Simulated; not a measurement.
A relaxation computed with an electronic-structure code, from input to last step.

```yaml
crystal:
  lattice:
    - [1.7603992962, 1.0163670075, 4.86048894]
    - [-1.7603992962, 1.0163670075, 4.86048894]
    - [0.0, -2.0327340151, 4.86048894]
  atoms:
    - { symbol: Ca, position: [0.0, 0.0, 0.0] }
    - { symbol: C, position: [0.5, 0.5, 0.5] }
    - { symbol: "N", position: [0.4166832772, 0.4166832772, 0.4166832772] }
    - { symbol: "N", position: [0.5833167228, 0.5833167228, 0.5833167228] }
basis:
  ecutwfc: 420
kpoints:
  mp_grid: { grid: [9, 9, 9] }
hamiltonian:
  xc: pbe
scf:
  occupations: { method: gaussian, width: 0.02 }
output:
  forces: true
  stress: true
  eigenvalues: true
relax:
  adjacent_minimum: "off"
  f_tol: 0.01
  max_steps: 30
  cell: { stress_tol: 0.1, fix: [volume] }
```

```bash
dft run input.yaml --threads 1 --pin off --max-ram 2560MiB --backend cpu --events-out ev --progress --plain --runs-dir out
```

Level of theory: DFT PBE, scalar-relativistic, plane waves, PAW.

The volume is held at 0.88 times that of the relaxed cell.

Of 4 frames 3 are shown, positions in Å and forces in eV/Å; the SCF threshold varies from step to step. Steps run on the plane waves of an earlier cell, with a Pulay correction in the pressure. The basis is chosen afresh for the last frame, the zero of the energies, and at times for earlier ones too; energy and pressure step there, also at an unchanged geometry.

```xyz
4
Lattice="1.7604 1.0164 4.8605 -1.7604 1.0164 4.8605 0.0000 -2.0327 4.8605" Properties=species:S:1:pos:R:3:forces:R:3 pbc="T T T" step=1 free_energy_over_end_meV_per_atom=3.11 pressure_GPa=12.98
Ca    0.0000    0.0000    0.0000    0.0000    0.0000    0.0000
C     0.0000    0.0000    7.2907    0.0000    0.0000    0.0000
N     0.0000    0.0000    6.0759    0.0000    0.0000   -0.9564
N     0.0000    0.0000    8.5056    0.0000    0.0000    0.9564
4
Lattice="1.7493 1.0100 4.9221 -1.7493 1.0100 4.9221 0.0000 -2.0200 4.9221" Properties=species:S:1:pos:R:3:forces:R:3 pbc="T T T" step=2 free_energy_over_end_meV_per_atom=0.07 pressure_GPa=10.75
Ca    0.0000    0.0000    0.0000    0.0000    0.0000    0.0000
C     0.0000    0.0000    7.3832    0.0000    0.0000    0.0000
N     0.0000    0.0000    6.1587    0.0000    0.0000   -0.1211
N     0.0000    0.0000    8.6077    0.0000    0.0000    0.1211
4
Lattice="1.7518 1.0114 4.9085 -1.7518 1.0114 4.9085 0.0000 -2.0228 4.9085" Properties=species:S:1:pos:R:3:forces:R:3 pbc="T T T" step=4 free_energy_over_end_meV_per_atom=0.00 pressure_GPa=10.68
Ca    0.0000    0.0000    0.0000    0.0000    0.0000    0.0000
C     0.0000    0.0000    7.3628    0.0000    0.0000    0.0000
N     0.0000    0.0000    6.1372    0.0000    0.0000    0.0003
N     0.0000    0.0000    8.5884    0.0000    0.0000   -0.0003
```

It took 29 s on 1 thread of Arm Neoverse N1 (shared host), peak memory 0.36 GiB.